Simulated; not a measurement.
# TaP (I4_1md): equation of state

Aim: energy against volume of TaP in PBEsol, for its equilibrium volume and stiffness.

Program: an electronic-structure code. These are calculated values, not measurements. Logs are shortened: lines on timing, memory, paths and dates and some standing lists are left out, and cuts for length are marked.

## Step 1: The structure

Symmetry: I4_1md, No. 109, tetragonal system. Conventional cell: a = 3.325 Å, b = 3.325 Å, c = 11.401 Å, α = 90.00°, β = 90.00°, γ = 90.00°. Ta (site symmetry 2mm) is surrounded by 6 P at 2.53 to 2.54 Å. Around P (site symmetry 2mm) lie 6 Ta at 2.53 to 2.54 Å.

The cell is a database's computed one.

## Step 2: Equation of state, PBEsol

Potentials or basis: all-electron LAPW, scalar-relativistic.

This step only gathers the single runs of the series.

What came out:

| Item | Value |
| --- | --- |
| Equilibrium volume | 15.44 Å³/atom |
| Bulk modulus at fixed shape and positions | 219 GPa |
| Pressure derivative of the bulk modulus | 4.2 |

Energy against volume, from the lowest point:
```csv
volume (Å³/atom),energy (meV/atom)
14.811,19.08
15.126,4.64
15.441,0.00
15.756,4.17
16.071,16.29
16.386,35.55
16.702,61.21
```

Caveat: the cell was scaled at fixed shape and fractional positions, which overstates the stiffness of a crystal with free parameters, most of all of layers and chains.

Run time: the PBEsol equation of state behind this (4 atoms in its input) needed 20 min of wall time on 2 threads of Intel Xeon at 2.5 GHz (Skylake/Cascade Lake). The host was shared with other jobs. The program was a development build.
